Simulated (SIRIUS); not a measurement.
CrB2 under changes of volume

One of the cells (7.974 Å³/atom); the others are scaled copies at fixed shape and fractional positions:

```
Cr B
1.0
     2.98967    0.00000    0.00000
    -1.49483    2.58913    0.00000
     0.00000    0.00000    3.09033
Cr B
1 2
Direct
  0.00000 0.00000 0.00000
  0.66667 0.33333 0.50000
  0.33333 0.66667 0.50000
```

```yaml
Program: SIRIUS 7.12.0
Functional: PBEsol
Potentials_or_basis: all-electron FP-LAPW
Cutoff: 237 eV
Basis: apw+lo standard
k_mesh: 10 × 10 × 9
Occupations: fermi-dirac, width 0.05 eV
Spin: collinear spin, ferromagnetic start
Starting_moments: "[3.0, 0.0, 0.0] μB"
```

| volume (Å³/atom) | energy over the lowest point (meV/atom) | moment (μB per cell) |
| --- | --- | --- |
| 7.505 | 0.00 | 0.90 |
| 7.661 | 4.12 | 1.00 |
| 7.974 | 26.48 | 1.23 |
| 8.130 | ? | ? |
| 8.286 | 65.00 | 1.41 |

What does the run at 8.130 Å³/atom give?

Energy over the lowest point 43.85 meV/atom; moment 1.32 μB per cell.

Worked out: A Birch-Murnaghan fit of order 2 (a polynomial in V^(-2/3)) to the other rows has its minimum at 7.47 Å³/atom, just outside them, with B0 = V·E''(V) = 276 GPa at fixed shape and positions, which overstates the stiffness. It gives 43.95 meV/atom at 8.130 Å³/atom, against the run's 43.85. A parabola through the other rows of the moment, of slope 0.605 μB per Å³/atom there, gives 1.32 μB, against the run's 1.32.

Energies are extrapolated to zero smearing.

Caveats: a cell with one magnetic atom can't hold antiferromagnetic order, which such compounds often take.

Run times: 5 timed runs behind this (PBEsol equation of state; inputs of 3 atoms) took 7.3 to 8 min of wall time each (median 7.7 min), on one thread of Intel Xeon at 2.5 GHz (Skylake/Cascade Lake). The hosts were shared with other jobs.
